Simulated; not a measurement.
A run of the program is set up as follows.

The input input.yaml:

```yaml
crystal:
  lattice:
    - [1.815, 1.0478907386, 5.69]
    - [-1.815, 1.0478907386, 5.69]
    - [0.0, -2.0957814772, 5.69]
  atoms:
    - { symbol: Eu, position: [0.514773, 0.49537, 0.495665], spin: 7.0 }
    - { symbol: Cu, position: [0.002751, 0.007589, -0.004637], spin: 0.6 }
    - { symbol: O, position: [0.893089, 0.894435, 0.890942] }
    - { symbol: O, position: [0.117724, 0.108962, 0.101627] }
hamiltonian:
  xc: pbe
  pseudopotentials: { kind: paw }
magnetization:
  spin_polarized: true
kpoints:
  mp_grid: { grid: [9, 9, 9] }
scf:
  occupations: { method: fermi_dirac, width: 0.05 }
output:
  forces: true
  stress: true
  eigenvalues: true
```

Potentials or basis: built-in PAW.

The run is started by

```bash
$ dft run input.yaml --threads 2 --pin off --max-ram 5120MiB --backend cpu --events-out ev --progress --plain --runs-dir out
```

Task: What does it give for the band gap on the k mesh?

Result: None (metal or under the smearing width).

Task: What does it give for the net moment?

Result: 6.00 μB per cell.

Task: Estimate the site moments.

Result: Eu +6.01; Cu -0.09; O -0.09 μB.

Stress tensor (GPa, compression positive):
```
 5.05 -0.16  0.26
-0.16  5.31  0.22
 0.26  0.22 -2.39
```

Caveat: the pressure holds a Pulay correction of +0.4 GPa for the finite cutoff; spin-orbit coupling is left out, which moves the levels of the heavy elements; without U or exact exchange the f levels are misplaced, which can close gaps and shift moments and volumes. The state reached can hang on the start; a lower one may exist.

Cost: the PBE single point behind this (4 atoms in its input) needed 99 s (wall time) on 2 threads of Intel Xeon Platinum 8488C (Sapphire Rapids), with a peak memory of 1.3 GiB. The host was shared, so the time is rough. The program was a development build.
